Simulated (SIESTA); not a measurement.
A run of SIESTA 5.4.2 is set up as follows.

HgTe.fdf

```
SystemName                      HgTe
SystemLabel                     HgTe
NumberOfSpecies                 2
NumberOfAtoms                   2
%block ChemicalSpeciesLabel
  1  80 Hg
  2  52 Te
%endblock ChemicalSpeciesLabel

LatticeConstant                 1.0 Ang
%block LatticeVectors
     0.0000000000     3.1800000000     3.1800000000
     3.1800000000     0.0000000000     3.1800000000
     3.1800000000     3.1800000000     0.0000000000
%endblock LatticeVectors
AtomicCoordinatesFormat         Fractional
%block AtomicCoordinatesAndAtomicSpecies
    -0.0164790000     0.0158170000     0.0132170000  1  Hg
     0.5032390000     0.5090310000     0.4889780000  2  Te
%endblock AtomicCoordinatesAndAtomicSpecies

%block kgrid.MonkhorstPack
    7   0   0  0.0
    0   7   0  0.0
    0   0   7  0.0
%endblock kgrid.MonkhorstPack
XC.Functional                   GGA
XC.Authors                      PBE
PAO.BasisSize                   DZP
PAO.EnergyShift                 0.002 Ry
Mesh.Cutoff                     800 Ry
OccupationFunction              FD
ElectronicTemperature           0.05 eV
MaxSCFIterations                120
SCF.MustConverge                false
SCF.Mixer.Method                Pulay
SCF.Mixer.Weight                0.25
SCF.Mixer.History               8
SCF.DM.Tolerance                5.0e-05
SCF.H.Tolerance                 1.0e-03 eV
WriteForces                     true
Charge.Mulliken                 end
```

Potentials or basis: PseudoDojo 0.4 standard (PBE files), DZP (energy shift 0.002 Ry).

Run with:

```sh
$ siesta HgTe.fdf > HgTe.out 2>&1
```

**Question.** Predict the band gap on the k mesh.

**Answer.** None (metal or under the smearing width).

**Question.** Predict the largest force.

**Answer.** 0.092 eV/Å.

**Question.** Estimate the pressure.

**Answer.** -4.3 GPa.

Stress tensor (GPa, compression positive):
```
-4.07  0.00  0.02
 0.00 -4.40  0.01
 0.02  0.01 -4.38
```

Caveat: semicore shells carry a single zeta, which can move pressures by several GPa and volumes by a few percent; the valence orbitals were made in a potential fitted to the semicore shell under them, which widens gaps by tenths of an eV or more; the basis of atomic orbitals isn't converged, which shifts pressures, moduli and gaps. The run has no spin-orbit coupling, so splittings on Hg, Te are missing.

Cost: the PBE single point behind this (2 atoms in its input) took 27 s of wall time on one thread of Arm Neoverse V1. The host was shared, so the time is rough.
